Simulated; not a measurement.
Input of a run:

input.yaml

```yaml
crystal:
  lattice:
    - [4.0365, 0.0, 0.0]
    - [-2.01825, 3.4957115424, 0.0]
    - [0.0, 0.0, 5.1262]
  atoms:
    - { symbol: Te, position: [0.6666666667, 0.3333333333, 0.75] }
    - { symbol: Te, position: [0.3333333333, 0.6666666667, 0.25] }
    - { symbol: Pd, position: [0.0, 0.0, 0.0] }
hamiltonian:
  xc: pbe
  pseudopotentials: { kind: paw }
kpoints:
  mp_grid: { grid: [8, 8, 5] }
scf:
  occupations: { method: gaussian, width: 0.03 }
output:
  forces: true
  stress: true
  eigenvalues: true
```

Potentials or basis: built-in PAW.

Run with:

```sh
$ dft run input.yaml --threads 2 --pin off --max-ram 5632MiB --backend cpu --events-out ev --progress --plain --runs-dir out
```

Question: Estimate the band gap on the k mesh.

Answer: None (metal or under the smearing width).

Question: What does it give for the pressure?

Answer: 6.9 GPa.

Stress tensor (GPa, compression positive):
```
7.31 0.00 0.00
0.00 7.31 0.00
0.00 0.00 6.07
```

 Spin-orbit coupling is left out, which matters for the levels of Te.

Timing: the PBE single point behind this (3 atoms in its input) needed 11 s of wall time on 2 threads of Intel Xeon at 2.5 GHz (Skylake/Cascade Lake), with a peak memory of 0.4 GiB. The host was shared with other jobs. The program was a development build.
